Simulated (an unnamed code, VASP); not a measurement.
## Two plane-wave programs on NbH2

```
Nb H
1.0
     0.00000    2.28005    2.28005
     2.28005    0.00000    2.28005
     2.28005    2.28005    0.00000
Nb H
1 2
Direct
  0.00000 0.00000 0.00000
  0.25000 0.25000 0.25000
  0.75000 0.75000 0.75000
```

Alike in both runs: functional PBE; k mesh 18 × 18 × 18; occupations gaussian, width 0.1 eV; no spin polarisation.

The unnamed code relaxed the structure, and its values are those at the end. VASP's run is a single point on that final structure, the one shown.

|  | VASP | unnamed code |
| --- | --- | --- |
| version | VASP 6.6.1 | unnamed code |
| potentials or method | VASP PAW PBE potentials, release 64 (Nb_sv, H) | scalar-relativistic, plane waves, PAW |
| plane-wave cutoff (eV) | 520 | 420 |
| valence electrons in the cell | 15 | 15 |

VASP gave:

```
gap on the k mesh at the Fermi level (eV) : none
pressure (GPa)                            : -0.5
```

What did the unnamed code give for the same quantities?

gap on the k mesh at the Fermi level (eV): none; pressure (GPa): 0.0.

A gap of «none» marks a metal or a gap that the smearing closes.

Time and hardware:

- unnamed code: 12 s of wall time on 1 thread of an AMD EPYC 7R13 (Zen 3), started by `dft run input.yaml --threads 1 --pin off --max-ram 2048MiB --backend cpu --events-out ev --progress --plain --runs-dir out`.

Each time is that of a single run on a shared host, so it is rough. The unnamed code's time covers its whole relaxation, of 4 steps. The unnamed code was a development build. These times show the scale of the cost.
